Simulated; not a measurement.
**C (P6/mmm)**

The calculation used DFT r2SCAN, scalar-relativistic, plane waves, PAW.

Plane waves to 500 eV, a k mesh through Γ of 12×12×8 on the computed 10-atom cell and Gaussian smearing (0.10 eV); no spin polarisation.

The structure is relaxed at this level of theory with its symmetry kept. This form isn't the element's structure at ambient conditions.

Space group P6/mmm (No. 191). a = 4.824 Å, b = 4.824 Å, c = 4.155 Å, α = 90.00°, β = 90.00°, γ = 120.00°
```json
{"atom": "C", "site": "4h", "symmetry": "3m.", "x": "0.6667", "y": "0.3333", "z": "0.1839"}
{"atom": "C", "site": "6i", "symmetry": "2mm", "x": "0.5000", "y": "0.5000", "z": "0.3407"}
```

| Property | Result |
| --- | --- |
| Space group | P6/mmm (No. 191) |
| Volume per atom | 56.5 bohr³ |
| Formation energy from the elements' standard states (uncorrected) | +0.599 eV/atom |
| Generalised Kohn–Sham band gap | none (metal) |
| Density of states at the Fermi level | 0.52 states/eV per cell |
| Löwdin character within 0.5 eV of the Fermi level | C 2p 92 % |
| Bulk modulus | 251 GPa |
| Its pressure derivative | 3.4 |

Timing: 10 of the runs behind this (inputs of 4 to 10 atoms) needed 5.5 s to 1.8 min of wall time each (median 71 s), on 1 to 2 threads of Arm Neoverse V2 (where recorded). Some hosts were shared, and the program was a development build.
